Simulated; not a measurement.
## FeO2 under changes of volume

One of the cells (12.715 Å³/atom); the others are scaled copies at fixed shape and fractional positions:

```xyz
3
Lattice="1.4959 0.8636 4.9211 -1.4959 0.8636 4.9211 0.0000 -1.7273 4.9211" Properties=species:S:1:pos:R:3 pbc="T T T"
Fe    0.0000    0.0000    7.3817
O     0.0000    0.0000    3.4264
O     0.0000    0.0000   11.3371
```

The cell comes from a database or a generator and needn't be the stable form of this composition.

```yaml
Program: an electronic-structure code
Functional: PBEsol
Potentials_or_basis: all-electron LAPW, scalar-relativistic
Cutoff: 419 eV (chosen from the basis error)
Basis_error_allowed: 0.001 eV/atom
k_mesh: 10 × 10 × 10
Occupations: fermi-dirac, width 0.05 eV
Spin: collinear spin, ferromagnetic start
Starting_moments: "[3.0, 0.0, 0.0] μB"
```

```tsv
volume (Å³/atom)	energy over the lowest point (meV/atom)	pressure (GPa)	largest force (eV/Å)
11.952	0.00	-18.5	1.060
12.206	31.36	-20.8	1.270
12.461	66.19	-22.9	1.461
12.715	104.04	-24.6	1.633
12.969	144.49	-26.1	1.789
13.224	187.18	-27.4	1.930
13.478	?	?	?
```

Q: What does the run at 13.478 Å³/atom give?

A: Energy over the lowest point 231.78 meV/atom; pressure -28.5 GPa; largest force 2.057 eV/Å.

Worked out: A Birch-Murnaghan fit of order 3 (a polynomial in V^(-2/3)) to the other rows has no minimum within the range. It gives 231.64 meV/atom at 13.478 Å³/atom, against the run's 231.78, and -dE/dV = -28.6 GPa, against -28.5.

Energies are extrapolated to zero smearing.

Caveats: a cell with one magnetic atom can't hold antiferromagnetic order, which such compounds often take; forces of over 1 eV/Å show positions far from the minimum, so gaps and moduli don't describe the material at rest.

Cost: 7 timed runs behind this (PBEsol single point; inputs of 3 atoms) took 31 to 39 s of wall time each (median 36 s), on 4 threads of Arm Neoverse V1. Launch command: `dft run input.yaml --threads 4 --pin off --max-ram 12288MiB --backend cpu --events-out ev --progress --plain --runs-dir out`. The hosts were shared, so the times are rough. The program was a development build.
